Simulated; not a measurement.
**Bands of MgRh**

```xyz
2
Lattice="3.0992 0.0000 0.0000 0.0000 3.0992 0.0000 0.0000 0.0000 3.0992" Properties=species:S:1:pos:R:3 pbc="T T T"
Mg    0.0000    0.0000    0.0000
Rh    1.5496    1.5496    1.5496
```

Atoms are numbered in the order listed.

The cell is COD entry 1539836, as deposited and not checked against the literature; nothing was relaxed.

Spin polarisation is left out, and whether a magnetic state lies lower isn't shown here.

Computed with DFT, PBE, all-electron LAPW, scalar-relativistic.

Sampling and basis: a Γ-centred 13×13×13 k mesh, Fermi–Dirac smearing of 0.05 eV, basis error target 0.25 meV/atom, no spin polarisation.

Points in fractions of the reciprocal vectors of this cell: Γ (0, 0, 0), X (0, 0.5, 0), M (0.5, 0.5, 0), R (0.5, 0.5, 0.5). The path joins them by straight lines in the order Γ–X–M–Γ–R–X–R–M; legs that retrace an earlier one aren't tabulated. Energies are in eV from the Fermi level.

**Question.** Is there a gap?

**Answer.** none: with an odd electron count and no spin polarisation the bands can't all be full, a metal in this set-up (spin order or a larger cell could open a gap).

**Question.** List the levels between -14 and 7 eV at the symmetry points.

**Answer.** 
Γ: -6.97, -2.88 (×2), -0.19 (×3)
X: -4.11, -2.58, -2.38, -1.23 (×2), -0.05, 1.72
M: -3.84, -2.50, -1.08 (×2), 0.70, 0.71 (×2), 4.60
R: -3.10 (×3), 0.76 (×2), 4.61 (×3)

Timing: the run behind this (2 atoms in its input) needed 25 s on one thread (processor not recorded). The program was a development build.
